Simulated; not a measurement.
# Al$_{2}$HgSe$_{4}$ in the program, settings compared

Run with:

```bash
dft run input.yaml --threads 1 --pin off --max-ram 2560MiB --backend cpu --events-out ev --progress --plain --runs-dir out
```

Input:

```yaml
crystal:
  lattice:
    - [0.0, 5.742169, 0.0]
    - [5.742169, 0.0, 0.0]
    - [2.871084, 2.871084, -5.402146]
  atoms:
    - { symbol: Al, position: [0.75, 0.25, 0.5] }
    - { symbol: Hg, position: [0.0, 0.0, 0.0] }
    - { symbol: Se, position: [0.403, 0.413, 0.724] }
    - { symbol: Se, position: [0.587, 0.127, 0.276] }
    - { symbol: Se, position: [0.873, 0.863, 0.724] }
    - { symbol: Se, position: [0.137, 0.597, 0.276] }
    - { symbol: Al, position: [0.5, 0.5, 0.0] }
  symmetry: { tolerance: 0.0003 }
kpoints:
  mp_grid: { grid: [4, 4, 4], shift: [0, 0, 0] }
magnetization:
  spin_polarized: false
scf:
  occupations: { method: gaussian, width: 0.2865 }
hamiltonian:
  pseudopotentials: { kind: paw }
  xc: pbe
basis:
  ecutwfc: 420
output:
  forces: true
  stress: true
  eigenvalues: true
  write_density: true
  write_potential: true
  elf: true
  volumetric_format: npy
relax:
  max_steps: 40
  cell: {}
```

Origin of the cell: a database entry, scaled a little.

Output of this run (shortened):

```
Pseudopotentials: kind: paw
Pseudopotential: Al, paw, valence charge 3, recommended cutoff 420 eV (normal), Al.paw
Pseudopotential: Hg, paw, valence charge 20, recommended cutoff 420 eV (normal), Hg.paw
Pseudopotential: Se, paw, valence charge 16, recommended cutoff 420 eV (normal), Se.paw
Functional definition: PBE
  exchange = pbe_x(kappa = kappa, mu = beta*pi^2/3)
  correlation = pbe_c(beta = beta)
Crystal: 7 atoms, lattice volume = 178.122 Å³
Basis set: ecut = 420 eV, 3499 PW (Γ), exchange–correlation on 80×80×96 points (8 copies of the dense FFT grid, shifted against one another)
Bands: 54, of which v1, the nominal top of the filled ones, is band 45 counted from 1 (44 counted from 0)
Symmetry: 4 space group operations
Space group: I-4 (ITA 82), of the structure as read, at distance tolerance 1.7e-3 Å
[… 7 lines left out …]
Initial density: superposition of atomic densities (neutral atoms: chi_scale 0, normalization atom), corrected by the library's trained network
Functional: x = pbe(κ = 0.804, μ = 0.219515), c = pbe(β = 0.066725)
SCF iter   1: F=—  HF=-36769.560643 eV  Δρ=6.83e-4  dr2=6.91e-4
SCF iter   2: F=—  HF=-36769.563765 eV  Δρ=3.58e-4  dr2=1.49e-4
SCF iter   3: F=—  HF=-36769.564031 eV  Δρ=1.22e-4  dr2=2.24e-5
SCF iter   4: F=—  HF=-36769.564058 eV  Δρ=3.63e-5  dr2=3.40e-6
SCF iter   5: F=—  HF=-36769.564060 eV  Δρ=2.05e-5  dr2=9.10e-7
SCF iter   6: F=-36769.564060 eV  HF=-36769.564060 eV  Δρ=5.04e-6  dr2=5.02e-8
relax step   1: F+E_penalty+E_count = -36769.564060 eV  Δ(F+E_penalty+E_count) = +0.000e0 eV  max|allowed force component| = 1.986e-1 eV/Å  Δτ_max = 0.0000 Å  P = +2.732 GPa  Ω = 178.122 Å³ […]
relax step   2: F+E_penalty+E_count = -36769.627564 eV  Δ(F+E_penalty+E_count) = -6.350e-2 eV  max|allowed force component| = 1.360e-1 eV/Å  Δτ_max = 0.0507 Å  P = -0.283 GPa  Ω = 190.494 Å³ […]
relax step   3: F+E_penalty+E_count = -36769.637565 eV  Δ(F+E_penalty+E_count) = -1.000e-2 eV  max|allowed force component| = 2.704e-2 eV/Å  Δτ_max = 0.0216 Å  P = -0.002 GPa  Ω = 188.249 Å³ […]
relax step   4: F+E_penalty+E_count = -36769.637968 eV  Δ(F+E_penalty+E_count) = -4.022e-4 eV  max|allowed force component| = 1.430e-3 eV/Å  Δτ_max = 0.0048 Å  P = +0.008 GPa  Ω = 187.930 Å³ […]
relax step   5: F+E_penalty+E_count = -36769.639501 eV  Δ(F+E_penalty+E_count) = -1.533e-3 eV  max|allowed force component| = 1.409e-3 eV/Å  Δτ_max = 0.0000 Å  P = +0.012 GPa  Ω = 187.930 Å³  stress off target by 2.31e-2 GPa […]
SCF 5 converged in 8 iterations: F = -36769.639501 eV  dr2 = 4.62e-12
basis re-selected at this cell: Δ(F+E_penalty+E_count) = -1.533e-3 eV, ΔP = +0.004 GPa vs the last step (what re-selecting the basis moved, of the pressure what is left beyond the Pulay corre […]
SCF converged after 8 iterations
Free energy (F): -36769.639501 eV
Harris-Foulkes:  -36769.639501 eV  (|F-HF|=7.28e-12)
Internal energy: -36769.639473 eV  (E = F + TS)
E sigma→0 (E₀):  -36769.639487 eV
Entropy (-TS):   -0.000028 eV (-0.004 meV/atom)
Fermi energy:    6.359127 eV
--- Per-component energies (eV) ---
  E_band       = -2154.663186
  E_kinetic    = 1121.657035
  E_local      = -14484.030454  (includes V_loc(G=0)·N_el)
  E_nonlocal   = -2290.386073
  E_hartree    = 6890.139998
  E_xc         = -715.611194
  E_vxc        = -711.359081  (∫ρ·V_xc dr)
  E_paw        = -18523.455481  (= ΣΔE_a)
  E_vpaw       = 429.176889  (= ΣTr[D̂ρ^β])
  E_aug_tail   = -0.001472  (compensation charges beyond the density's cutoff)
  E_ewald      = -8767.951831
  E_smearing   = -0.000028  (= −TS)
  Σ components = -36769.639501   (vs F -36769.639501, Δ=0.00e0)
--- Forces (eV/Å), atoms counted from 1 ---
  atom   1  Al     0.000000     0.000000     0.000000
  atom   2  Hg     0.000000     0.000000    -0.000000
  atom   3  Se    -0.000085     0.000940     0.001409
  atom   4  Se     0.000940     0.000085    -0.001409
  atom   5  Se     0.000085    -0.000940     0.001409
  atom   6  Se    -0.000940    -0.000085    -0.001409
  atom   7  Al     0.000000     0.000000     0.000000
  max |Σ_I F_I| component: 4.32e-17 eV/Å
--- Stress (GPa, compression-positive) ---
        0.023055      -0.000003      -0.000000
        0.000003       0.023055      -0.000000
       -0.000000      -0.000000      -0.008756
  P = ⅓ Tr σ = 0.0125 GPa (0.125 kbar)
--- Relaxed structure (4 steps of the walk, 4 accepted, 1 SCFs on fresh bases) ---
  F+E_penalty+E_count = -36769.639501 eV   max|allowed force component| = 1.409e-3 eV/Å   (the final SCF, on the basis selected at the relaxed cell)
  cell:  # Å, volume = 187.9301 Å³
    - [-6.286e-15, 5.864519, -2.713e-7]
    - [5.864519, -6.286e-15, -2.713e-7]
    - [2.932259, 2.932259, -5.464264]
  atoms:
    - { symbol: Al, position: [0.75, 0.25, 0.500000] }
    - { symbol: Hg, position: [0.0, -1.035e-19, 0.0] }
    - { symbol: Se, position: [0.407119, 0.410841, 0.723801] }
    - { symbol: Se, position: [0.589159, 0.130920, 0.276199] }
    - { symbol: Se, position: [0.869080, 0.865358, 0.723801] }
    - { symbol: Se, position: [0.134642, 0.592881, 0.276199] }
    - { symbol: Al, position: [0.5, 0.5, 0.0] }
```

The same input was run again with these changes:

1. `hamiltonian.xc` pbe → pbesol; `scf.n_extra_bands` default → 8
2. `kpoints.mp_grid.grid` [4, 4, 4] → [6, 6, 6]; `basis.ecutwfc` 420 → "29.4 Ry"; `scf.eigensolver.kind` default → davidson; `basis.precision` default → f64
3. `hamiltonian.xc` pbe → pbesol; `accuracy` default → high
4. `scf.lower_state_search` default → light; `kpoints.mp_grid.shift` [0, 0, 0] → [0.5, 0.5, 0.5]

```tsv
run	end	SCF iterations	volume (Å³/atom)	max force component (eV/Å)	moment (μB)	ΔE(σ→0) (meV/atom)
base	converged	30	26.85	0.001	–	0
1	converged	24	25.28	0.002	–	–
2	converged	33	26.84	0.001	–	0.03
3	converged	24	25.28	0.002	–	–
4	converged	30	26.85	0.001	–	-0.33
```

Energies are compared only where functional, datasets, charge and starting cell are the same.

Caveats of the base run: no spin-orbit coupling, though heavy elements are present; the relaxation held the start's symmetry, so the end may be a saddle point; wide smearing.

Run 2: the cutoff lies below the datasets' advice.
Run 4: the k mesh keeps only part of the crystal's symmetry.

The base run took 33 s on 1 thread of Intel(R) Xeon(R) 6975P-C (Granite Rapids) (shared host), peak memory 0.53 GiB, from the program's own first density.
